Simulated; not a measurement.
# Calculated gradients around a point defect for Al2O3 with Ga replacing Al

Defect: Ga replacing Al, neutral cell, 40 atoms; a supercell of Al2O3 (corundum type, R-3c) built from a measured structure from the Crystallography Open Database (COD), with all atoms left at the host's positions.

Space group R3:H (No. 146); a = 9.5210, c = 12.9956 Å, γ = 120.00°.

```
site  Wyckoff  site symmetry       x       y       z
  Ga       3a             3.  0.0000  0.0000  0.3522
 Al2       9b              1  0.1667  0.8333  0.6855
 Al5       3a             3.  0.0000  0.0000  0.1478
 Al6       9b              1  0.1667  0.8333  0.4812
 Al9       3a             3.  0.0000  0.0000  0.6478
Al10       9b              1  0.8333  0.1667  0.3145
Al13       3a             3.  0.0000  0.0000  0.8522
Al14       9b              1  0.8333  0.1667  0.5188
 O17       9b              1  0.8200  0.9867  0.5833
 O18       9b              1  0.3200  0.4867  0.5833
 O19       9b              1  0.1533  0.1533  0.2500
 O20       9b              1  0.3200  0.9867  0.5833
 O29       9b              1  0.1800  0.0133  0.4167
 O30       9b              1  0.6800  0.5133  0.4167
 O31       9b              1  0.8467  0.8467  0.7500
 O32       9b              1  0.6800  0.0133  0.4167
```

One atom of each set is listed; the run and its k-mesh use a cell of 40 atoms with edges of 7.00, 7.00, 7.00 Å.

The numbers come from a DFT calculation (PBE, plane waves and PAW, scalar-relativistic, 420 eV cutoff, Γ-centred 3×3×3 k-points, Fermi–Dirac smearing 0.01 eV).

C_Q = eQV_zz/h, which is 24.18 MHz for Q = 1 b and V_zz = 10²¹ V/m²; η = (V_xx − V_yy)/V_zz.

Moments used: Q(69Ga) = 171.0 mb; Q(17O) = -25.58 mb; Q(27Al) = 146.6 mb.

The last gradient column comes from a run on the pure host: its own cell of 10 atoms at the same lattice, PBE, 7×7×7 k-points, atoms as given. Small differences can come from the two k-meshes. Its pressure is 7 GPa.

(1) What gradients do the nuclei at and around the defect feel?

Results:

(1) The run is not spin-polarised.

| site | atoms alike | distance (Å) | V_zz (10²¹ V/m²) | η | C_Q (MHz) | V_zz (η) in the pure host |
| --- | --- | --- | --- | --- | --- | --- |
| Ga | 1 | 0.00 | 1.80 | 0.00 | 7.44 | Al 0.57 (0.00) |
| O29 | 3 | 1.85 | -4.46 | 0.71 | 2.76 | -3.88 (0.51) |
| O19 | 3 | 1.97 | -3.87 | 0.48 | 2.39 | -3.88 (0.51) |
| Al5 | 1 | 2.66 | 0.61 | 0.00 | 2.18 | 0.57 (0.00) |
| Al10 | 3 | 2.79 | 0.58 | 0.02 | 2.04 | 0.57 (0.00) |
| Al6 | 3 | 3.22 | 0.57 | 0.01 | 2.02 | 0.57 (0.00) |
| O18 | 3 | 4.43 | -3.88 | 0.51 | 2.40 | -3.88 (0.51) |
| Al13 | 1 | 5.91 | 0.57 | 0.00 | 2.03 | 0.57 (0.00) |

The nearest sites are listed, then the nearest (where missing) and the farthest of each element: 8 of 16 sites, with |V_zz| up to 3.89 on the others.

Against the pure host, among the host's own atoms, the gradient tensor moves most on O29 at 1.85 Å, by 1.31 along its most changed direction (V_zz from -3.88 to -4.46); on Al13, the farthest listed (5.91 Å), it moves by 0.00.

The impurity has 6 O at 1.85–1.97 Å.

The defect repeats with the cell of 40 atoms, so it feels its images. Al13 lies about as near to a second image as to the first, so V_zz and η there (zeros too) aren't those beside a lone defect. The cell keeps the host's lattice, and with the defect in it the PBE pressure is 10 GPa. The neighbours have not yet relaxed around the defect (largest force 1.6 eV/Å), and relaxing can change the values around it severalfold.

Of two timed runs behind this (inputs of 10 to 40 atoms), the shorter took 22 s of wall time and the longer 53 s, on one thread of Arm Neoverse N1 or Arm Neoverse V1. Launch command: `dft run input.yaml --threads 1 --pin off --max-ram 3072MiB --backend cpu --events-out ev --progress --plain --runs-dir out`. The machines were shared with other jobs. The program was a development build.
